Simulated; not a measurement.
The calculation used an electronic-structure code, DFT PBE, scalar-relativistic, plane waves, PAW. Settings: cutoff 420 eV, Γ-centred meshes spaced at most about 0.3 Å⁻¹, and about 0.25 Å⁻¹ or finer for metals (2π included), Gaussian smearing. Spin is collinear.

Temperature and zero-point effects are left out.

Compare these two cells of MnFeGe, each relaxed at this level.

A. (parallel moments up to 2.4 μB)

```yaml
crystal:
  lattice:
    - [4.09651, 0.00000, 0.00000]
    - [-2.04826, 3.54768, 0.00000]
    - [0.00000, 0.00000, 5.04061]
  atoms:
    - { symbol: Mn, position: [0.00000, 0.00000, 0.00000] }
    - { symbol: Mn, position: [0.00000, 0.00000, 0.50000] }
    - { symbol: Ge, position: [0.33333, 0.66667, 0.25000] }
    - { symbol: Ge, position: [0.66667, 0.33333, 0.75000] }
    - { symbol: Fe, position: [0.33333, 0.66667, 0.75000] }
    - { symbol: Fe, position: [0.66667, 0.33333, 0.25000] }
```

B. (opposed, unequal moments (Mn +2.9, Fe +2.1, Fe -1.1 μB) on the magnetic atoms, averaged by element; signs in the order of the file + + 0 0 + −)

```yaml
crystal:
  lattice:
    - [1.92365, 1.11062, 6.70031]
    - [-1.92365, 1.11062, 6.70031]
    - [0.00000, -2.22124, 6.70031]
  atoms:
    - { symbol: Mn, position: [0.22704, 0.22704, 0.22704] }
    - { symbol: Mn, position: [0.77296, 0.77296, 0.77296] }
    - { symbol: Ge, position: [0.38075, 0.38075, 0.38075] }
    - { symbol: Ge, position: [0.61925, 0.61925, 0.61925] }
    - { symbol: Fe, position: [0.50000, 0.50000, 0.50000] }
    - { symbol: Fe, position: [0.00000, 0.00000, 0.00000] }
```

Question: Which would you expect to be lower, and how large is the difference?

Answer: A is lower, by 0.39 eV/atom. A has space group P6_3/mmc (No. 194), 12.2 Å³/atom and no gap on its mesh; B has space group R-3m (No. 166), 14.3 Å³/atom and no gap. Counting Ge atoms around Fe and Mn (those within 1.25 times the shortest such distance or 1.15 times the sum of covalent radii; a plus sign parts nearer from farther groups; a slash parts the counts of unlike sites), A has Mn 6, Fe 5 and B has Mn 3+1, Fe 2/6. Their magnetic states differ too, which can make part of the margin. The denser one is the lower, and pressure would at first widen the difference. Origin: A, reached from a Materials Project cell; B, invented.

The magnetic state reached may not be the lowest. Cells relaxed within their symmetry can be saddle points. Some structure types and database cells were kept out of the candidates from the start, so a known form may be missing.
